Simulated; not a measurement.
**CsFe2As2 (I4/mmm): equation of state**

The task here is to estimate one member of a computed series from the others.

Computed with an electronic-structure code (DFT PBE, scalar-relativistic, plane waves, PAW, unless a step's input says otherwise).

Spin polarisation is switched off on purpose; where the compound carries moments, volume, stiffness and gap are then not the real material's.

## The structure to begin with

Symmetry: I4/mmm, No. 139, tetragonal system. The conventional cell has a = 3.818 Å, b = 3.818 Å, c = 15.255 Å, α = 90.00°, β = 90.00°, γ = 90.00°. Cs (site symmetry 4/mmm) has 8 As at 3.67 Å and 4 Cs at 3.82 Å as nearest neighbours. Fe (site symmetry -4m2) is surrounded by 4 As at 2.32 Å. As (site symmetry 4mm) has 4 Fe at 2.32 Å as nearest neighbours.

As a file:

```xyz
5
Lattice="-1.9091 1.9091 7.6276 1.9091 -1.9091 7.6276 1.9091 1.9091 -7.6276" Properties=species:S:1:pos:R:3 pbc="T T T"
Cs    0.0000    0.0000    0.0000
Fe    0.0000    1.9091    3.8138
Fe    1.9091    0.0000    3.8138
As    0.0000    0.0000   10.1148
As    0.0000    0.0000    5.1404
```

This cell comes from an earlier session at PBE: 22.241 Å³/atom at 0.02 GPa, on a 16×16×16 mesh.

Volume factors to run: 0.980, 1.020, 0.960, 1.040.

Set-up of the first run:

Input file input.yaml:

```yaml
crystal:
  lattice:
    - [-1.8963355046, 1.8963355046, 7.5764298008]
    - [1.8963355046, -1.8963355046, 7.5764298008]
    - [1.8963355046, 1.8963355046, -7.5764298008]
  atoms:
    - { symbol: Cs, position: [0.0, 0.0, 0.0] }
    - { symbol: Fe, position: [0.75, 0.25, 0.5] }
    - { symbol: Fe, position: [0.25, 0.75, 0.5] }
    - { symbol: As, position: [0.663039223, 0.663039223, 0.0] }
    - { symbol: As, position: [0.336960777, 0.336960777, 0.0] }
basis:
  ecutwfc: 420
  ecutrho_ratio: 4
kpoints:
  mp_grid: { grid: [16, 16, 16] }
hamiltonian:
  xc: pbe
scf:
  occupations: { method: gaussian, width: 0.05 }
output:
  forces: true
  stress: true
  eigenvalues: true
relax:
  f_tol: 0.01
  max_steps: 40
  cell: { stress_tol: 0.1, fix: [volume] }
```

Run with:

```sh
$ dft run input.yaml --threads 1 --pin off --max-ram 2560MiB --backend cpu --events-out ev --progress --plain --runs-dir out
```

Steps of the session up to this table: Scaling the volume by 0.980; At 1.020 of the relaxed volume; Volume × 0.960; At 1.040 of the relaxed volume.

One of the session's tables, all rows but one given; the rest of the session is left out.

It belongs to the step «The fit». 

```
volume (Å³/atom)  energy (meV/atom)  pressure (GPa)
          21.352               5.00            1.86
          21.796                  ?               ?
          22.241               0.00            0.02
          22.686               1.04           -0.76
          23.131               3.85           -1.34
```

Q: Estimate the row for volume (Å³/atom) = 21.796 from the others.

Worked estimate for «energy (meV/atom)». A straight line through the neighbours (21.352, 5.00) and (22.241, 0.00) gives 5.00 + (0.00 − 5.00) × (21.796 − 21.352) / (22.241 − 21.352) = 2.50; a parabola fitted to 3 rows on both sides gives 1.32.

The run gave: energy (meV/atom): 1.24; pressure (GPa): 0.88. In «energy (meV/atom)» the line misses by +1.26 and the parabola by +0.08.

To keep in mind: Warnings in the runs' records: k point list ram cut.

Run times: 5 of the runs behind this (inputs of 5 atoms) needed 3 to 4.7 min of wall time each (median 3.6 min), on one thread of Intel Xeon 6975P-C (Granite Rapids). The hosts were shared, so the times are rough. The program was a development build.
